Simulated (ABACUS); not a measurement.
# BaVO3 (Pm-3m) in ABACUS: reference runs, part 2 of 2

ABACUS 3.10.1.

### 3 Single point, PBE, collinear spin, ferromagnetic start (atoms moved at random, drawn with an rms of 0.05 Å)

File INPUT:

```
INPUT_PARAMETERS
suffix              BaVO3
calculation         scf
basis_type          pw
pseudo_dir          ./
symmetry            1
dft_functional      pbe
ecutwfc             84
pseudo_rcut         10
nspin               2
nbands              27
ks_solver           dav
smearing_method     fd
smearing_sigma      0.00367493
scf_thr             1e-08
scf_nmax            100
mixing_type         broyden
mixing_beta         0.4
cal_force           1
cal_stress          1
kpar                4
```

File STRU:

```
ATOMIC_SPECIES
Ba 137.3270 Ba.upf
V 50.9415 V.upf
O 15.9990 O.upf

LATTICE_CONSTANT
1.8897261246

LATTICE_VECTORS
3.9824850000 0.0000000000 0.0000000000
0.0000000000 3.9824850000 0.0000000000
0.0000000000 0.0000000000 3.9824850000

ATOMIC_POSITIONS
Direct

Ba
0.0
1
-0.0047980000 -0.0031470000 0.0101540000 1 1 1 mag 0

V
0.0
1
0.5074840000 0.4969930000 0.5001700000 1 1 1 mag 2

O
0.0
3
0.5014530000 0.4922610000 -0.0072810000 1 1 1 mag 0
-0.0025530000 0.4935040000 0.4808400000 1 1 1 mag 0
0.5037050000 -0.0047410000 0.4901790000 1 1 1 mag 0
```

File KPT:

```
K_POINTS
0
Gamma
7 7 7 0 0 0
```

Potentials or basis: PseudoDojo NC SR 0.4.1 PBE standard, plane waves.

Run with:

```
> OMP_NUM_THREADS=1 mpirun -np 4 abacus > log
```

running log:

```text
ABACUS v3.10.1

               Atomic-orbital Based Ab-initio Computation at UStc

 ------------------------------------------------------------------------------------

 READING GENERAL INFORMATION
                           global_out_dir = OUT.BaVO3/
                           global_in_card = INPUT
                               pseudo_dir = ./
                              orbital_dir =
                                    DSIZE = 4
                                    GSIZE = 1

 READING UNITCELL INFORMATION
                                    ntype = 3
                  lattice constant (Bohr) = 1.88973
              lattice constant (Angstrom) = 1

 READING ATOM TYPE 1
                               atom label = Ba
                      L=0, number of zeta = 1
                      L=1, number of zeta = 1
                      L=2, number of zeta = 1
             number of atom for this type = 1
               magnetization of element 1 = 0

 READING ATOM TYPE 2
                               atom label = V
                      L=0, number of zeta = 1
                      L=1, number of zeta = 1
                      L=2, number of zeta = 1
             number of atom for this type = 1
               magnetization of element 2 = 2

 READING ATOM TYPE 3
                               atom label = O
                      L=0, number of zeta = 1
                      L=1, number of zeta = 1
                      L=2, number of zeta = 1
             number of atom for this type = 3
               magnetization of element 3 = 0

                        TOTAL ATOM NUMBER = 5
DIRECT COORDINATES
    atom                   x                   y                   z     mag                  vx                  vy                  vz
taud_Ba1            0.9952020000        0.9968530000        0.0101540000  0.0000        0.0000000000        0.0000000000        0.0000000000
taud_V1            0.5074840000        0.4969930000        0.5001700000  2.0000        0.0000000000        0.0000000000        0.0000000000
taud_O1            0.5014530000        0.4922610000        0.9927190000  0.0000        0.0000000000        0.0000000000        0.0000000000
taud_O2            0.9974470000        0.4935040000        0.4808400000  0.0000        0.0000000000        0.0000000000        0.0000000000
taud_O3            0.5037050000        0.9952590000        0.4901790000  0.0000        0.0000000000        0.0000000000        0.0000000000

                          Volume (Bohr^3) = 426.245
                             Volume (A^3) = 63.1629

 Lattice vectors: (Cartesian coordinate: in unit of a_0)
             +3.98249                  +0                  +0
                   +0            +3.98249                  +0
                   +0                  +0            +3.98249
 Reciprocal vectors: (Cartesian coordinate: in unit of 2 pi/a_0)
              +0.2511                  -0                  +0
                   -0             +0.2511                  -0
                   +0                  -0             +0.2511
 The esolver type has been set to : ksdft_pw

                PAO radial cut off (Bohr) = 10

 Read in pseudopotential file is Ba.upf
                     pseudopotential type = NC
          exchange-correlation functional = PBE
                 nonlocal core correction = 1
                        valence electrons = 10
                                     lmax = 2
                           number of zeta = 3
[... 7 lines left out ...]
                PAO radial cut off (Bohr) = 10

 Read in pseudopotential file is V.upf
                     pseudopotential type = NC
          exchange-correlation functional = PBE
                 nonlocal core correction = 1
                        valence electrons = 13
                                     lmax = 2
                           number of zeta = 4
                     number of projectors = 6
                           L of projector = 0
[... 5 lines left out ...]
                PAO radial cut off (Bohr) = 10

 Read in pseudopotential file is O.upf
                     pseudopotential type = NC
          exchange-correlation functional = PBE
                 nonlocal core correction = 1
                        valence electrons = 6
[... 113 lines left out ...]
       6  0.14285714  0.14285714  0.00000000  0.0058       8
[... 22 lines left out ...]
      29  0.42857143  0.00000000  0.14285714  0.0058      52
      30  0.42857143  0.00000000 -0.14285714  0.0058      53
[... 142 further k points ...]

                               nkstot now = 172
[... K-POINTS DIRECT COORDINATES: 172 rows ...]

           k-point number in this process = 43
       minimum distributed K point number = 43
[... stars of the k points ...]
                             nks(nspin=2) = 86
                          nkstot(nspin=2) = 344

[... K-POINTS CARTESIAN COORDINATES: 86 rows ...]

[... K-POINTS DIRECT COORDINATES: 86 rows ...]

 SETUP PLANE WAVES FOR WAVE FUNCTIONS
     energy cutoff for wavefunc (unit:Ry) = 84
              fft grid for wave functions = [ 45, 45, 45 ]
                    number of plane waves = 6619
                         number of sticks = 421

 PARALLEL PW FOR WAVE FUNCTIONS
     PROC   COLUMNS(POT)             PW
        1            421           6619
 --------------- sum -------------------
        1            421           6619

 SETUP NONLOCAL PSEUDOPOTENTIALS IN PLANE WAVE BASIS
 Ba non-local projectors:
 projector 1 L=0
 projector 2 L=0
 projector 3 L=1
 projector 4 L=1
 projector 5 L=2
 projector 6 L=2
 V non-local projectors:
 projector 1 L=0
 projector 2 L=0
 projector 3 L=1
 projector 4 L=1
 projector 5 L=2
 projector 6 L=2
 O non-local projectors:
 projector 1 L=0
 projector 2 L=0
 projector 3 L=1
 projector 4 L=1
 projector 5 L=2
      TOTAL NUMBER OF NONLOCAL PROJECTORS = 75

 Init Non-Local PseudoPotential table :
 Init Non-Local-Pseudopotential done.

                                     npwx = 5558

 Make real space PAO into reciprocal space.
       max mesh points in Pseudopotential = 1001
     dq(describe PAO in reciprocal space) = 0.01
                                    max q = 1104

 number of pseudo atomic orbitals for Ba is 3
WARNING: norm of atomic wavefunction # 3 of atomic type Ba is 0.995853, renormalized

 number of pseudo atomic orbitals for V is 4
WARNING: norm of atomic wavefunction # 3 of atomic type V is 0.999996, renormalized
WARNING: norm of atomic wavefunction # 4 of atomic type V is 0.999746, renormalized

 number of pseudo atomic orbitals for O is 2

 -------------------------------------------
 SELF-CONSISTENT
 -------------------------------------------
                                 init_chg = atomic

 PW ALGORITHM --------------- ION=   1  ELEC=   1--------------------------------

          total magnetism (Bohr mag/cell) = 0.999997
       absolute magnetism (Bohr mag/cell) = 1.10813
                        nelec for spin up = 21
                      nelec for spin down = 20
[... 209 lines left out ...]
 Density error is 6.80473209472e-09
                          Error Threshold = 4.93907626593e-11
----------------------------------------------------------
     Energy           Rydberg                 eV
----------------------------------------------------------
 E_KohnSham     -303.5183801847      -4129.5794182418
 E_KS(sigma->0) -303.5179290717      -4129.5732805355
 E_Harris       -303.5183964852      -4129.5796400221
 E_band         -12.6101785452       -171.5702810127
 E_one_elec     -92.7605442039       -1262.0719507533
 E_Hartree      70.8792373391        964.3614977058
 E_xc           -61.3513147676       -834.7274606309
 E_Ewald        -220.2848563264      -2997.1292291508
 E_entropy(-TS) -0.0009022259        -0.0122754126
 E_descf        0.0000000000         0.0000000000
 E_exx          0.0000000000         0.0000000000
 E_Fermi        0.8991539136         12.2336166042
----------------------------------------------------------

 charge density convergence is achieved
 final etot is -4129.5794182 eV
 EFERMI = 12.233616604 eV

 STATE ENERGY(eV) AND OCCUPATIONS    NSPIN == 2
SPIN UP :
 1/43 kpoint (Cartesian) = 0.0000 0.0000 0.0000 (5497 pws)
       1       -53.5775     0.00291545
       2       -27.3763     0.00291545
       3       -27.3733     0.00291545
       4       -27.3693     0.00291545
       5       -14.2117     0.00291545
       6       -6.54832     0.00291545
[... 164 lines left out ...]
      26        16.3599    8.42446e-39
      27        16.4926    5.92231e-40

[... levels at 80 further k points ...]

------------------------------------------------------------------------------------------
 TOTAL-FORCE (eV/Angstrom)
------------------------------------------------------------------------------------------
                       Ba1         0.2199796502        -0.0439445296        -0.4167075308
                        V1        -0.1153656161        -0.0822163763        -0.1573268355
                        O1        -0.0156142908         0.1256900745        -0.2657122669
                        O2        -0.0088335028         0.0914871587         0.5576861208
                        O3        -0.0801662405        -0.0910163273         0.2820605124
------------------------------------------------------------------------------------------

----------------------------------------------------------------
 TOTAL-STRESS (KBAR)
----------------------------------------------------------------
       -35.6606002886         0.0517388555        -0.3316745206
         0.0517388555       -36.4130461047         0.7149058860
        -0.3316745206         0.7149058860       -36.8927686011
----------------------------------------------------------------
 TOTAL-PRESSURE: -36.322138 KBAR

 --------------------------------------------
 !FINAL_ETOT_IS -4129.5794182417539560 eV
 --------------------------------------------
```

Run time: 7.3 min. Hardware: 4 MPI ranks of Intel Xeon Platinum 8259CL at 2.50GHz (Skylake/Cascade Lake), shared host; peak memory 1.4 GiB.

Results:

| Property | Result |
| --- | --- |
| Free energy | -4129.5794 eV |
| Pressure | -3.6 GPa |
| Largest force | 0.565 eV/Å |
| Band gap on the k mesh | none (metal or under the smearing width) |
| Net moment | 0.00 μB per cell |
| Absolute moment | 0.01 μB per cell |

Forces on the atoms (eV/Å):
```
Ba   0.220 -0.044 -0.417
V   -0.115 -0.082 -0.157
O   -0.016  0.126 -0.266
O   -0.009  0.091  0.558
O   -0.080 -0.091  0.282
```

Caveat: this release of the barium file is off; semilocal functionals often make such compounds metallic where correlation or magnetic order opens a gap, which also shifts bond lengths. Spin-orbit coupling is left out, which matters for the levels of Ba.
